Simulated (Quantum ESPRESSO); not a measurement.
**CaCl2 (Hydrophilite) under changes of volume**

One of the cells (28.086 Å³/atom); the others are scaled copies at fixed shape and fractional positions:

```
Ca Cl
1.0
     6.24000    0.00000    0.00000
     0.00000    6.43000    0.00000
     0.00000    0.00000    4.20000
Ca Cl
2 4
Direct
  0.50000 0.50000 0.50000
  0.00000 0.00000 0.00000
  0.22500 0.82500 0.50000
  0.77500 0.17500 0.50000
  0.72500 0.67500 0.00000
  0.27500 0.32500 0.00000
```

| Property | Result |
| --- | --- |
| Program | Quantum ESPRESSO 7.5 |
| Functional | PBEsol |
| Potentials or basis | GBRV 1.5 PBEsol |
| Cutoff | 612 eV |
| Density cutoff | 4898 eV |
| k mesh | 5 × 4 × 6 |
| Occupations | fermi-dirac, width 0.05 eV |
| Spin | no spin polarisation |

| volume (Å³/atom) | energy over the lowest point (meV/atom) | pressure (GPa) | gap on the mesh (eV) |
| --- | --- | --- | --- |
| 26.401 | 3.85 | 1.4 | 5.31 |
| 26.963 | 0.48 | 0.5 | 5.31 |
| 27.525 | 0.00 | -0.3 | 5.30 |
| 28.086 | 2.09 | -1.0 | 5.29 |
| 28.648 | 6.48 | -1.6 | 5.28 |
| 29.210 | ? | ? | ? |
| 29.771 | 21.22 | -2.6 | 5.24 |

**Question.** What does the run at 29.210 Å³/atom give?

**Answer.** Energy over the lowest point 12.93 meV/atom; pressure -2.1 GPa; gap on the mesh 5.27 eV.

Worked out: A Birch-Murnaghan fit of order 3 (a polynomial in V^(-2/3)) to the other rows has its minimum at 27.34 Å³/atom with B0 = V·E''(V) = 37 GPa and B' = 4.5 at fixed shape and positions, which overstates the stiffness. It gives 12.94 meV/atom at 29.210 Å³/atom, against the run's 12.93, and -dE/dV = -2.1 GPa, against -2.1. A parabola through the other rows of the gap, of slope -0.972 eV per unit of ln V (its deformation potential) there, gives 5.26 eV, against the run's 5.27.

Energies are extrapolated to zero smearing.

Caveats: an odd mesh through Γ misses points on the zone boundary, where band edges often lie.

Timing: 7 timed runs behind this (PBEsol single point; inputs of 6 atoms) needed 30 to 35 s of wall time each (median 33 s), on 2 MPI ranks of AMD EPYC 9R45 (Zen 5). Launch command: `OMP_NUM_THREADS=1 mpirun -n 2 pw.x -nk 2 -in pw.in > pw.out`. The hosts were shared, so the times are rough.
